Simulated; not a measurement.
Crystal: SnPt3.

```
CELL_PARAMETERS angstrom
4.00000 0.00000 0.00000
0.00000 4.00000 0.00000
0.00000 0.00000 4.00000
ATOMIC_POSITIONS crystal
Pt 0.50000 0.50000 0.00000
Pt 0.50000 0.00000 0.50000
Pt 0.00000 0.50000 0.50000
Sn 0.00000 0.00000 0.00000
```

| Quantity | Value |
| --- | --- |
| Program | unnamed code |
| Task | single point |
| Functional | PBEsol |
| Potentials or basis | all-electron LAPW, scalar-relativistic |
| Cutoff | 258 eV (chosen from the basis error) |
| Basis error allowed | 0.001 eV/atom |
| k mesh | 7 × 7 × 7 |
| Occupations | fermi-dirac, width 0.05 eV |
| Spin | no spin polarisation |

On this cell: pressure 1.0 GPa; largest force zero by symmetry; band gap on the k mesh none (metal or under the smearing width).

The same run follows on a disturbed copy (atoms moved at random, drawn with an rms of 0.05 Å):

```
Pt Sn
1.0
     4.00000    0.00000    0.00000
     0.00000    4.00000    0.00000
     0.00000    0.00000    4.00000
Pt Sn
3 1
Direct
  0.50540 0.49713 0.01157
  0.50734 0.00781 0.50429
  0.00243 0.50463 0.49283
  0.99318 0.00431 0.99169
```

Problem. What changes?

Solution. The energy (extrapolated to zero smearing) moves by +9.1 meV/atom; pressure 1.5 GPa; largest force 0.673 eV/Å; band gap on the k mesh none (metal or under the smearing width).

Forces in eV/Å, atoms in the order of the input:
```
Pt  -0.285  0.325 -0.515
Pt  -0.336 -0.324  0.069
Pt   0.265  0.134  0.365
Sn   0.357 -0.135  0.081
```

Stress tensor (GPa, compression positive):
```
 1.62 -0.08  0.26
-0.08  1.25 -0.06
 0.26 -0.06  1.66
```

Of two timed runs behind this (PBEsol single point; inputs of 4 atoms), the shorter needed 28 s of wall time and the longer 8.9 min, on 2 threads of Arm Neoverse V1. Launch command: `dft run input.yaml --threads 2 --pin off --max-ram 8192MiB --backend cpu --events-out ev --progress --plain --runs-dir out`. The hosts were shared with other jobs. The program was a development build.
